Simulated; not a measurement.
Method: DFT PBE, scalar-relativistic, plane waves, PAW.

Settings: cutoff 420 eV, Γ-centred mesh 9×9×9 on the computed 4-atom cell, Gaussian smearing of 0.02 eV; no spin polarisation.

Structure with the computed forces (eV/Å) in the last three columns:

```xyz
4
Lattice="1.7596 0.9889 6.2292 -1.7018 0.9723 6.2159 0.0145 -1.9917 6.2274" Properties=species:S:1:pos:R:3:forces:R:3 pbc="T T T" pressure_GPa=-7.86
Mg   -0.0047   -0.0209    4.1682    0.0300    0.0160   -0.5470
Mg    0.0545   -0.0141   14.4929   -0.0210   -0.1220    0.6100
N     0.0289   -0.0419    9.3477   -0.0070    0.1170   -0.1020
Cl    0.0299    0.0310    0.0000   -0.0020   -0.0110    0.0390
```

Stress tensor (GPa, compression positive):

```
-8.99 -0.52  0.14
-0.52 -7.56  0.51
 0.14  0.51 -7.03
```

Run time: the PBE single point behind this (4 atoms in its input) took 62 s of wall time on one thread (processor not recorded). The program was a development build.
